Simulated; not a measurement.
# GdTaO4

Level of theory: DFT, PBE+U (U_eff = 6 eV on Gd 4f), scalar-relativistic, collinear spin; plane waves to 420 eV with PAW datasets, 4×4×4 k-mesh, Gaussian smearing of 0.05 eV; PAW files: the program's generated set soft_2.

```
Gd Ta O
1.0
     5.16772    0.00000    0.60686
     0.00000    5.58853    0.00000
     0.00095    0.00000    5.39445
Gd Ta O
2 2 8
Cartesian
  2.5841 1.3035 1.6520
  2.5846 4.2851 4.3493
  0.0002 3.8533 1.3486
  0.0007 1.7353 4.0458
  1.1770 3.1591 2.8100
  3.9912 3.1591 0.4940
  3.9917 2.4295 3.1913
  1.1775 2.4295 5.5073
  1.2789 5.0796 0.7186
  3.8893 5.0796 2.5855
  3.8898 0.5090 5.2827
  1.2794 0.5090 3.4158
```

The chain of runs began from a cell as deposited in COD, expanded in volume. The relaxed cell keeps the space group but stands far from the database's in volume, proportions or bond lengths, so the results may not describe the measured structure. The database's entry of this formula in the relaxed cell's space group, P2/c, has axes of 5.168 × 5.356 × 5.506 Å and 12.61 Å³/atom (1981), the relaxed one 5.203 × 5.394 × 5.589 Å and 12.98.

Magnetic state: ferromagnetic, site spin moments Gd 6.87 μB.

The run above is the reference. The same cell was run again with other input settings; several of them aren't fit for production, so the rows show the settings' effect and aren't properties of the material.

```tsv
keys changed	outcome	ΔE (meV/atom)	P (GPa)	gap on the mesh (eV)	cell moment (μB)	largest force component (eV/Å)	SCF iterations	rough core-seconds	new warnings
none (reference)	converged	0.0	0.0	4.07	14.00	0.007	–	–	–
hamiltonian.hubbard: {"sites": [{"species": "Gd", "l": "f", "u_eff": 6.0}]} → {"sites": [{"species": "Ta", "l": "d", "u_eff": 2.0}], "double_counting": "fll"}; kpoints.mp_grid.shift: [0.5, 0.5, 0.5]	converged	–	0.1	3.39	14.00	0.127	12	40	–
hamiltonian.hubbard: {"sites": [{"species": "Gd", "l": "f", "u_eff": 6.0}]} → {"sites": [{"species": "Gd", "l": "f", "u_eff": 3.0}], "double_counting": "amf"}	converged	–	-0.5	3.30	14.00	0.046	18	90	–
scf.n_extra_bands: 4; basis.ecutwfc: 420 → "29.4 Ry"	refused	–	–	–	–	–	0	0.16	–
total_charge: 1	converged	–	4.9	metal	13.01	0.226	16	100	filled band counts differ across k points
scf.occupations.method: "gaussian" → "methfessel_paxton"; scf.occupations.width: 0.05 → 0.3; hamiltonian.dispersion: "d3bjatm"	converged	–	-2.6	4.07	14.00	0.012	15	140	open shell order in doubt
kpoints.mp_grid.grid: [4, 4, 4] → [3, 3, 3]; basis.ecutwfc: 420 → "550 eV"	converged	-3.8	0.0	4.07	14.00	0.007	12	40	–
accuracy: "high"	converged	0.0	0.0	4.07	14.00	0.007	14	80	–
```

ΔE is the energy with the smearing extrapolated to zero. It is left out where the change alters the Hamiltonian or the spin treatment. The varied runs start from atomic densities (corrected by the program's trained start where that serves), with the default search for lower states unless a row changes it, while the reference went on from a saved state, so a magnet may end in another state whatever the setting.

- Message for «scf.n_extra_bands: 4; basis.ecutwfc: 420 → "29.4 Ry"»: inconsistent input (scf.n_extra_bands): n_bands = 59 cannot host the net starting moment |Σ_I m_I| = 14.0000 μB: with N_el = 110 the majority spin channel must hold (N_el + |M|)/2 = 62.0000 electrons at no more than one per band — at least 62 bands (59 bands cap the reachable moment at 2·n_bands − N_el = 8.0000 μB); …

What happens with these changes: kpoints.mp_grid.grid: [4, 4, 4] → [6, 6, 6]; hamiltonian.dispersion: "d3bj"?

outcome converged, P (GPa) -3.0, gap on the mesh (eV) 4.01, cell moment (μB) 14.00, largest force component (eV/Å) 0.012, SCF iterations 12, rough core-seconds 220.

What happens with these changes: scf.convergence.dr2_threshold: 1e-09; hamiltonian.xc: "pbe" → "r2scan"; total_charge: 1?

outcome converged, P (GPa) 0.5, gap on the mesh (eV) metal, cell moment (μB) 13.00, largest force component (eV/Å) 0.434, SCF iterations 23, rough core-seconds 170, new warnings cutoff below recommended; filled band counts differ across k points.

The pair part of a dispersion correction pulls inward (a three-body part mostly pushes out), and in metals and ionic crystals with large ions it often overbinds.

Around-mean-field double counting counts from each spin's mean occupation, so it hardly shifts a half-filled, fully polarised shell: those rows don't show that a U is idle.

Of the reference: These numbers lack spin–orbit coupling. The run wasn't fully tested for a lower electronic state. Site moments are of spin, integrated over atomic spheres.

Hardware used for the timed runs behind this: 4 threads of Arm Neoverse V2. The machines were shared, and the program was a development build.
